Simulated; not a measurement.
A run on Ti2C that went wrong

Someone meant to compute Ti2C with r2SCAN, plane waves and PAW and wrote this input.

```yaml
crystal:
  lattice:
    - [1.540698181, 0.8895225095, 4.8137698526]
    - [-1.540698181, 0.8895225095, 4.8137698526]
    - [0.0, -1.779045019, 4.8137698526]
  atoms:
    - { symbol: Ti, position: [0.24549783, 0.24549783, 0.24549783] }
    - { symbol: Ti, position: [0.75450217, 0.75450217, 0.75450217] }
    - { symbol: C, position: [0.5, 0.5, 0.5] }
basis:
  ecutwfc: 500
kpoints:
  mp_grid: { grid: [18, 18, 18] }
hamiltonian:
  xc: r2scan
scf:
  occupations: { method: gaussian, width: 0.1 }
  n_extra_bands: 0
output:
  forces: true
  stress: true
  eigenvalues: true
```

Command:

```bash
dft run input.yaml --threads 1 --pin off --max-ram 2560MiB --backend cpu --events-out ev --progress --plain --runs-dir out
```

The program printed:

```text
Error: inconsistent input (scf.n_extra_bands, scf.occupations.method): n_bands = 14 leaves no empty band above the 14 bands per channel that the deck's 28 electrons occupy, and the occupations search for the Fermi level (a smearing at a finite width, or tetrahedra): a level found among occupied bands alone can fill a metal as an insulator …
```

Problem. What is wrong, and how is it cured?

Solution. The fault is no empty bands beside a smearing. A smearing spreads electrons over states above the Fermi level, and these must be among the bands solved. The cure is more bands.

The change to the input:

```diff
 scf:
-  n_extra_bands: 0
```

The mended run converges, with no gap, a largest force of 0.084 eV/Å.

The mended run took 61 s on 1 thread of Oxide Virtual Turin-like Processor (Zen 5), with other jobs on the host, peak memory 0.8 GiB.